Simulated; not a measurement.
The system is Cd2SeS.

```
Cd Se S
1.0
     4.29765    0.00000    0.00000
    -2.14883    3.72188    0.00000
     0.00000    0.00000    7.00787
Cd Se S
2 1 1
Direct
  0.33333 0.66667 0.00964
  0.00000 0.00000 0.49023
  0.33333 0.66667 0.62575
  0.00000 0.00000 0.12238
```

The cell comes from a database or a generator and needn't be the stable form of this composition.

Program: an electronic-structure code. Alike in all runs: task band structure; potentials or basis built-in PAW; no spin polarisation; cell as given; k mesh 4 × 4 × 2; smearing fermi-dirac 0.05 eV; the mesh is coarse, so values aren't converged.

Q: Order these runs on this cell by their band gap on the k mesh, lowest first.
A. level r2SCAN0; cutoff (eV) 500; points for each segment of the path 4
B. level PBEsol; cutoff (eV) 420; points for each segment of the path 14
C. level LDA; cutoff (eV) 420; points for each segment of the path 14
D. level HSE06; cutoff (eV) 420; points for each segment of the path 4
E. level r2SCAN; cutoff (eV) 500; points for each segment of the path 14

A: C (0.40 eV), B (0.55 eV), E (1.14 eV), D (1.63 eV), A (2.56 eV).

Caveats: all runs use coarse meshes.

Time and hardware: 5 timed runs behind this (inputs of 4 atoms) took 9.5 s to 5.5 min of wall time each (median 19 s), on 2 threads of Intel Xeon Platinum 8259CL (Skylake/Cascade Lake). The hosts were shared with other jobs. The program was a development build.
